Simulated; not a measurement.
Runs of the program on SiO2. It takes space group P3_221 (No. 154, trigonal). Conventional cell: a = 4.917 Å, b = 4.917 Å, c = 5.432 Å, α = 90.00°, β = 90.00°, γ = 120.00°. Si (site symmetry 2) is surrounded by 4 O at 1.61 to 1.62 Å. O (site symmetry 1) is surrounded by 2 Si at 1.61 to 1.62 Å. The cell comes from a database or a generator and needn't be the stable form of this composition.

| task | level | cell | k mesh | cutoff (eV) | points for each segment of the path | gap on the mesh (eV) | pressure (GPa) | relaxed volume (Å³/atom) | largest force (eV/Å) |
| --- | --- | --- | --- | --- | --- | --- | --- | --- | --- |
| single point | PBE | as given | 6 × 6 × 5 | 350 | - | (b) | 5.5 | - | 0.28 |
| relaxation of cell and atoms | r2SCAN+D3(BJ) | relaxed | 6 × 6 × 5 | 500 | - | 6.68 | 0.0 | 12.33 | 0.01 |
| relaxation of cell and atoms | RPBE | relaxed | 6 × 6 × 5 | 420 | - | 5.71 | 0.0 | (c) | 0.01 |
| single point | PBE | as given | 5 × 5 × 4 | 420 | - | 5.96 | 5.6 | - | 0.28 |
| band structure | PBE | as given | 6 × 6 × 5 | 420 | 10 | (a) | 5.6 | - | 0.28 |

Alike in all rows: potentials or basis built-in PAW; no spin polarisation; smearing fermi-dirac 0.05 eV.

Estimate the missing entries.

(a) 5.95; (b) 5.93; (c) 13.96.

Caveats: odd divisions of the mesh miss points on the zone boundary, where band edges often lie, so the gap on the mesh can be too wide (some runs); the plane-wave basis is chosen anew once the cell has moved, so the energies of steps on either side of that aren't comparable (some runs); the PAW data sets come from PBE, with cores solved anew for the run's functional, which leaves a small shift of forces and pressure (some runs); the pressure holds a Pulay correction of +6.5 GPa for the finite cutoff (some runs); the cutoff lies under the one recommended for these potentials (some runs); the dispersion damping was fitted for another functional or another form of the correction (some runs).

A k mesh can miss the band edges.

Wall time of the runs with 9 atoms in the input: PBE single point (2 runs), 2.3 to 2.6 s each; PBE band structure, 20 s; RPBE cell relaxation, 36 s; r2SCAN+D3(BJ) cell relaxation, 46 s. They ran on 4 threads of Arm Neoverse V1. Launch command: `dft run input.yaml --threads 4 --pin off --max-ram 11264MiB --backend cpu --events-out ev --progress --plain --runs-dir out`. Each time covers all that its run computed. The hosts were shared, and the program was a development build.
